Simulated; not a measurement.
## Generalised stacking fault in Al3Ru2

Theory: DFT PBEsol, scalar-relativistic, plane waves, PAW. Cutoff 420 eV, Γ-centred 15×15×4 k-points, Gaussian smearing of 0.15 eV. No spin polarisation. Energies are free energies at this smearing, counted from the undisturbed cell; pressure is positive in compression.

The undisturbed cell (relaxed at this level; it needn't be the usual structure):

```xyz
10
Lattice="-3.0734 0.0000 0.0000 0.0000 -3.0734 0.0000 0.0000 0.0000 14.2517" Properties=species:S:1:pos:R:3 pbc="T T T"
Al   -1.5367   -1.5367    3.5629
Al    0.0000    0.0000   10.6887
Al   -1.5367   -1.5367    0.8018
Al    0.0000    0.0000    7.9276
Al   -1.5367   -1.5367    6.3241
Al    0.0000    0.0000   13.4499
Ru    0.0000    0.0000    5.0687
Ru   -1.5367   -1.5367   12.1946
Ru    0.0000    0.0000    2.0571
Ru   -1.5367   -1.5367    9.1829
```

The cut lies on the cell's a–b face, a (0 0 1) plane (indices in the standard cell, whose axes needn't be the Cartesian ones shown) of area 9.45 Å², between layers 1.60 Å apart. Vector c is tilted by f times 1·a + 0·b (length 3.073 Å) with the atoms' Cartesian places fixed: one unrelaxed fault a cell. The cell is metallic on the mesh throughout.

| f | γ (mJ/m²) | shear traction, the slope of γ along the slip (GPa) |
| --- | --- | --- |
| 0.0000 | 0 | 0.0 |
| 0.1000 | 341 | 21.7 |
| 0.2000 | 1267 | 37.0 |
| 0.3000 | ? | ? |
| 0.4000 | 3559 | 27.1 |
| 0.5000 | 4005 | 0.0 |

By symmetry 0.6000 repeats 0.4000, 0.8000 repeats 0.2000 in energy; the slope of the energy along the path changes sign there.

**Question.** Give the withheld values.

**Answer.** γ (mJ/m²) at f = 0.3000: 2489; shear traction, the slope of γ along the slip (GPa) at f = 0.3000: 40.0.

Cost: 6 runs of about 9.1 core-minutes in all, on Intel Xeon Platinum 8259CL (Skylake/Cascade Lake) (shared hosts).